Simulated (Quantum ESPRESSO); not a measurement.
# CSO (R3m) in Quantum ESPRESSO: further runs, part 2 of 2

Quantum ESPRESSO 7.5. The steps go on from the part before.

### 3 Single point, LDA, 23.83 Å³/atom

Input file pw.in:

```
&CONTROL
  calculation = 'scf'
  prefix = 'pwscf'
  outdir = './tmp'
  pseudo_dir = './pseudo'
  tprnfor = .true.
  tstress = .true.
  disk_io = 'nowf'
/
&SYSTEM
  ibrav = 0
  nat = 3
  ntyp = 3
  ecutwfc = 45
  ecutrho = 360
  nbnd = 14
  occupations = 'smearing'
  smearing = 'fd'
  degauss = 0.00367493
/
&ELECTRONS
  conv_thr = 6d-10
  electron_maxstep = 120
  mixing_beta = 0.5
/
ATOMIC_SPECIES
S     32.0600 s_lda_v1.4.uspp.F.UPF
O     15.9990 o_lda_v1.2.uspp.F.UPF
C     12.0110 c_lda_v1.2.uspp.F.UPF
CELL_PARAMETERS angstrom
   3.2267458917    1.8629626092    1.9822116695
  -3.2267458917    1.8629626092    1.9822116695
   0.0000000000   -3.7259252184    1.9822116695
ATOMIC_POSITIONS crystal
S      0.5410040000    0.5410040000    0.5410040000
O      0.9914930000    0.9914930000    0.9914930000
C      0.7977030000    0.7977030000    0.7977030000
K_POINTS automatic
7 7 7 0 0 0
```

Potentials or basis: GBRV 1.5 LDA.

On the command line:

```
$ OMP_NUM_THREADS=1 mpirun -n 2 pw.x -nk 2 -in pw.in > pw.out
```

pw.out:

```text
This program is part of the open-source Quantum ESPRESSO suite
     for quantum simulation of materials; please cite
         "P. Giannozzi et al., J. Phys.:Condens. Matter 21 395502 (2009);
         "P. Giannozzi et al., J. Phys.:Condens. Matter 29 465901 (2017);
         "P. Giannozzi et al., J. Chem. Phys. 152 154105 (2020);
     in publications or presentations arising from this work. More details at

     Message from routine setup:
     using ibrav=0 with symmetry is DISCOURAGED, use correct ibrav instead

     K-points division:     npool     =       2
     Subspace diagonalization in iterative solution of the eigenvalue problem:
     a serial algorithm will be used

     G-vector sticks info
     --------------------
     sticks:   dense  smooth     PW     G-vecs:    dense   smooth      PW
     Sum        1795     895    283                55469    19575    3393

     Using Slab Decomposition

     bravais-lattice index     =            0
[... 209 lines left out ...]
     3.4180   3.4180   3.8310   7.2505   9.9956   9.9956

          k = 0.0000-0.1079 0.1014 (  2461 PWs)   bands (ev):
[... 211 lines left out ...]
   -22.7787 -15.0138  -7.6079  -6.3662  -6.3510  -6.1059  -2.1684  -2.1266
     4.1997   4.2441   6.1482   7.6253   7.8161   9.8926

     the Fermi energy is     0.2594 ev

!    total energy              =     -67.82678708 Ry
     estimated scf accuracy    <          1.6E-10 Ry
     smearing contrib. (-TS)   =       0.00000000 Ry
     internal energy E=F+TS    =     -67.82678708 Ry

     The total energy is F=E-TS. E is the sum of the following terms:
     one-electron contribution =     -42.10175983 Ry
     hartree contribution      =      25.83192523 Ry
     xc contribution           =     -18.91823460 Ry
     ewald contribution        =     -32.63871787 Ry

     convergence has been achieved in  10 iterations

     Forces acting on atoms (cartesian axes, Ry/au):

     atom    1 type  1   force =    -0.00000000   -0.00000000   -0.06139386
     atom    2 type  2   force =    -0.00000000   -0.00000000    0.05945517
     atom    3 type  3   force =     0.00000000    0.00000000    0.00193868

     Total force =     0.085486     Total SCF correction =     0.000014

     Computing stress (Cartesian axis) and pressure

          total   stress  (Ry/bohr**3)                   (kbar)     P=       20.23
  -0.00006919  -0.00000000  -0.00000000          -10.18       -0.00       -0.00
   0.00000000  -0.00006919  -0.00000000            0.00      -10.18       -0.00
  -0.00000000  -0.00000000   0.00055091           -0.00       -0.00       81.04

=------------------------------------------------------------------------------=
   JOB DONE.
=------------------------------------------------------------------------------=
```

It took 18 s on 2 MPI ranks of Arm Neoverse V1, shared host; peak memory 0.36 GiB.

Results:

| Property | Result |
| --- | --- |
| Free energy | -922.8305 eV |
| Pressure | 2.0 GPa |
| Largest force | 1.578 eV/Å |
| Band gap on the k mesh | 4.92 eV, indirect (least direct gap 5.08 eV) |

Caveat: an odd mesh through Γ misses points on the zone boundary, where band edges often lie; forces of over 1 eV/Å show positions far from the minimum, so gaps and moduli don't describe the material at rest.

### 4 Single point, LDA, 24.34 Å³/atom

Edit pw.in of step 3 so:

```diff
@@ -30,5 +30,5 @@
 CELL_PARAMETERS angstrom
-   3.2267458917    1.8629626092    1.9822116695
-  -3.2267458917    1.8629626092    1.9822116695
-   0.0000000000   -3.7259252184    1.9822116695
+   3.2494702031    1.8760824964    1.9961713666
+  -3.2494702031    1.8760824964    1.9961713666
+   0.0000000000   -3.7521649929    1.9961713666
 ATOMIC_POSITIONS crystal
```

On the command line:

```
$ OMP_NUM_THREADS=1 mpirun -n 2 pw.x -nk 2 -in pw.in > pw.out
```

Run time: 19 s. Hardware: 2 MPI ranks of Arm Neoverse V1, shared host; peak memory 0.36 GiB.

It converged, with:

| Quantity | Value |
| --- | --- |
| Free energy | -922.8430 eV |
| Pressure | 0.5 GPa |
| Largest force | 0.943 eV/Å |
| Band gap on the k mesh | 4.88 eV, indirect (least direct gap 5.03 eV) |

Caveat: an odd mesh through Γ misses points on the zone boundary, where band edges often lie.

### 5 Single point, LDA, 24.85 Å³/atom

Edit pw.in of step 4 so:

```diff
@@ -30,5 +30,5 @@
 CELL_PARAMETERS angstrom
-   3.2494702031    1.8760824964    1.9961713666
-  -3.2494702031    1.8760824964    1.9961713666
-   0.0000000000   -3.7521649929    1.9961713666
+   3.2718810506    1.8890214053    2.0099385007
+  -3.2718810506    1.8890214053    2.0099385007
+   0.0000000000   -3.7780428106    2.0099385007
 ATOMIC_POSITIONS crystal
```

On the command line:

```
$ OMP_NUM_THREADS=1 mpirun -n 2 pw.x -nk 2 -in pw.in > pw.out
```

Run time: 19 s. Hardware: 2 MPI ranks of Arm Neoverse V1, shared host; peak memory 0.36 GiB.

Results (log left out):

* Free energy: -922.8415 eV
* Pressure: -0.9 GPa
* Largest force: 0.638 eV/Å
* Band gap on the k mesh: 4.83 eV, indirect (least direct gap 4.98 eV)

Caveat: an odd mesh through Γ misses points on the zone boundary, where band edges often lie.

### 6 Single point, LDA, 25.35 Å³/atom

Edit pw.in of step 5 so:

```diff
@@ -30,5 +30,5 @@
 CELL_PARAMETERS angstrom
-   3.2718810506    1.8890214053    2.0099385007
-  -3.2718810506    1.8890214053    2.0099385007
-   0.0000000000   -3.7780428106    2.0099385007
+   3.2939890256    1.9017854506    2.0235195782
+  -3.2939890256    1.9017854506    2.0235195782
+   0.0000000000   -3.8035709013    2.0235195782
 ATOMIC_POSITIONS crystal
```

Potentials or basis: GBRV 1.5 LDA.

On the command line:

```
$ OMP_NUM_THREADS=1 mpirun -n 2 pw.x -nk 2 -in pw.in > pw.out
```

Wall time 19 s (2 MPI ranks of Arm Neoverse V1, shared host); peak memory 0.36 GiB.

It converged, with:

```yaml
Free_energy: -922.8274 eV
Pressure: -2.2 GPa
Largest_force: 1.101 eV/Å
Band_gap_on_the_k_mesh: 4.79 eV, indirect (least direct gap 4.93 eV)
```

Caveat: an odd mesh through Γ misses points on the zone boundary, where band edges often lie; forces of over 1 eV/Å show positions far from the minimum, so gaps and moduli don't describe the material at rest.

### 7 Single point, LDA, 25.86 Å³/atom

Edit pw.in of step 6 so:

```diff
@@ -30,5 +30,5 @@
 CELL_PARAMETERS angstrom
-   3.2939890256    1.9017854506    2.0235195782
-  -3.2939890256    1.9017854506    2.0235195782
-   0.0000000000   -3.8035709013    2.0235195782
+   3.3158041582    1.9143804233    2.0369207607
+  -3.3158041582    1.9143804233    2.0369207607
+   0.0000000000   -3.8287608467    2.0369207607
 ATOMIC_POSITIONS crystal
```

On the command line:

```
$ OMP_NUM_THREADS=1 mpirun -n 2 pw.x -nk 2 -in pw.in > pw.out
```

Run time: 19 s. Hardware: 2 MPI ranks of Arm Neoverse V1, shared host; peak memory 0.38 GiB.

The run converged. Its results:

```yaml
Free_energy: -922.8018 eV
Pressure: -3.3 GPa
Largest_force: 1.861 eV/Å
Band_gap_on_the_k_mesh: 4.74 eV, indirect (least direct gap 4.88 eV)
```

Caveat: an odd mesh through Γ misses points on the zone boundary, where band edges often lie; forces of over 1 eV/Å show positions far from the minimum, so gaps and moduli don't describe the material at rest.

### 8 Single point, LDA, 26.37 Å³/atom

Edit pw.in of step 7 so:

```diff
@@ -30,5 +30,5 @@
 CELL_PARAMETERS angstrom
-   3.3158041582    1.9143804233    2.0369207607
-  -3.3158041582    1.9143804233    2.0369207607
-   0.0000000000   -3.8287608467    2.0369207607
+   3.3373359574    1.9268118133    2.0501478895
+  -3.3373359574    1.9268118133    2.0501478895
+   0.0000000000   -3.8536236267    2.0501478895
 ATOMIC_POSITIONS crystal
```

On the command line:

```
$ OMP_NUM_THREADS=1 mpirun -n 2 pw.x -nk 2 -in pw.in > pw.out
```

It took 19 s on 2 MPI ranks of Arm Neoverse V1, shared host; peak memory 0.38 GiB.

It converged, with:

```
Free energy            : -922.7659 eV
Pressure               : -4.4 GPa
Largest force          : 2.569 eV/Å
Band gap on the k mesh : 4.70 eV, indirect (least direct gap 4.83 eV)
```

Caveat: an odd mesh through Γ misses points on the zone boundary, where band edges often lie; forces of over 1 eV/Å show positions far from the minimum, so gaps and moduli don't describe the material at rest.

### 9 Single point, LDA, 26.87 Å³/atom

Edit pw.in of step 8 so:

```diff
@@ -30,5 +30,5 @@
 CELL_PARAMETERS angstrom
-   3.3373359574    1.9268118133    2.0501478895
-  -3.3373359574    1.9268118133    2.0501478895
-   0.0000000000   -3.8536236267    2.0501478895
+   3.3585934474    1.9390848309    2.0632065084
+  -3.3585934474    1.9390848309    2.0632065084
+   0.0000000000   -3.8781696620    2.0632065084
 ATOMIC_POSITIONS crystal
```

Potentials or basis: GBRV 1.5 LDA.

On the command line:

```
$ OMP_NUM_THREADS=1 mpirun -n 2 pw.x -nk 2 -in pw.in > pw.out
```

Run time: 19 s. Hardware: 2 MPI ranks of Arm Neoverse V1, shared host; peak memory 0.38 GiB.

The run converged. Its results:

| Property | Result |
| --- | --- |
| Free energy | -922.7208 eV |
| Pressure | -5.3 GPa |
| Largest force | 3.230 eV/Å |
| Band gap on the k mesh | 4.66 eV, indirect (least direct gap 4.78 eV) |

Caveat: an odd mesh through Γ misses points on the zone boundary, where band edges often lie; forces of over 1 eV/Å show positions far from the minimum, so gaps and moduli don't describe the material at rest.

### 10 Equation of state, LDA

This step only gathers the single runs of the series.

What came out:

- Equilibrium volume: 24.53 Å³/atom
- Bulk modulus at fixed shape and positions: 69 GPa
- Pressure derivative of the bulk modulus: 3.9

Energy against volume, from the lowest point:
```
volume (Å³/atom)  energy (meV/atom)
          23.831               4.17
          24.338               0.00
          24.845               0.49
          25.353               5.19
          25.860              13.71
          26.367              25.67
          26.874              40.73
```

Caveat: the cell was scaled at fixed shape and fractional positions, which overstates the stiffness of a crystal with free parameters, most of all of layers and chains.

### 11 For comparison

An earlier run on the cell as given: functional PBEsol; potentials or basis GBRV 1.5 PBEsol; cutoff 612 eV; density cutoff 4898 eV; k mesh 7 × 7 × 7; occupations fermi-dirac, width 0.05 eV; no spin polarisation.

* Pressure: -0.5 GPa
* Largest force: 0.640 eV/Å
* Band gap on the k mesh: 4.91 eV, indirect (least direct gap 5.04 eV)

### 12 Overview

```csv
task,level,potentials or basis,form of the LDA correlation,gap on the mesh (eV),pressure (GPa),largest force (eV/Å)
band structure,PBEsol,GBRV 1.5 PBEsol,-,4.91,-0.5,0.64
equation of state,LDA,GBRV 1.5 LDA,PZ81,-,-,-
single point,PBEsol,GBRV 1.5 PBEsol,-,4.91,-0.5,0.64
```

Alike in all rows: no spin polarisation; cell as given; k mesh 7 × 7 × 7; cutoff (eV) 612; smearing fermi-dirac 0.05 eV.

Caveats: the cell was scaled at fixed shape and fractional positions, which overstates the stiffness of a crystal with free parameters, most of all of layers and chains (some runs); an odd mesh through Γ misses points on the zone boundary, where band edges often lie (some runs).

Total energies depend on the potentials used, so only differences within one code and one set of settings carry meaning.
